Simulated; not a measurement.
A (011) slab of SnSe2 (P-3m1 (No. 164)), 4 planes, outer planes SnSe2 (top) and SnSe2 (bottom), with 12 atoms (Sn4Se8) in a surface cell of A = 26.652 Å², as cut from the bulk:

```yaml
crystal:
  lattice:
    - [3.81892, 0.00000, 0.00000]
    - [-1.90946, 6.97898, 0.00000]
    - [0.00000, 0.00000, 24.17539]
  atoms:
    - { symbol: Se, position: [0.02520, 0.05040, 0.31023] }
    - { symbol: Sn, position: [0.38771, 0.77543, 0.31930] }
    - { symbol: Se, position: [0.75023, 0.50045, 0.32837] }
    - { symbol: Se, position: [0.41291, 0.82583, 0.43070] }
    - { symbol: Sn, position: [0.77543, 0.55085, 0.43977] }
    - { symbol: Se, position: [0.13794, 0.27588, 0.44883] }
    - { symbol: Se, position: [0.80063, 0.60125, 0.55117] }
    - { symbol: Sn, position: [0.16314, 0.32628, 0.56023] }
    - { symbol: Se, position: [0.52565, 0.05131, 0.56930] }
    - { symbol: Se, position: [0.18834, 0.37668, 0.67163] }
    - { symbol: Sn, position: [0.55085, 0.10170, 0.68070] }
    - { symbol: Se, position: [0.91337, 0.82673, 0.68977] }
```

Method: DFT PBEsol, scalar-relativistic, plane waves, PAW. Cutoff 420 eV; k points 9×5×1 on the computed 12-atom cell (Γ-centred); Gaussian smearing, width 0.05 eV; no spin polarisation.

Against the same 12 atoms in the bulk, the slab as cut lies 1.741 eV higher and the relaxed slab 1.052 eV higher.

Task: Work out the surface energy before and after relaxation.

Result: The slab has two faces, so γ = (E_slab − N·E_bulk)/(2A), the mean of both. As cut: 1.741/(2 × 26.652) = 0.0327 eV/Å², and 1 eV/Å² = 16.02 J/m², so γ = 0.52 J/m². Relaxed: 1.052/(2 × 26.652) = 0.0197 eV/Å² = 0.32 J/m². Relaxation recovers 40 % of the cost of cutting.

Task: What is the ideal work of this cut, per area?

Result: Griffith's ideal work is 2γ: 1.05 J/m² if the new faces stay rigid, 0.63 J/m² if they relax. One thickness was run, 4 planes, so γ can still shift with it.

The bulk is built of layers, whose weak binding this functional, without a dispersion correction, describes poorly; a cut between them costs what that binding gives, so this γ is rough.

Wall time of the runs, where recorded: PBEsol cell relaxation (3 atoms), 25 s; PBEsol single point (2 runs, 3 to 12 atoms), 22 s to 4.4 min each; PBEsol relaxation (12 atoms), 46 min. They ran on one thread of Arm Neoverse V2 or Intel Xeon Platinum 8259CL (Skylake/Cascade Lake). Launch command: `dft run input.yaml --threads 1 --pin off --max-ram 2560MiB --backend cpu --events-out ev --progress --plain --runs-dir out`. The times give a sense of scale, and aren't a controlled comparison. The hosts were shared, so the times are rough. The program was a development build.
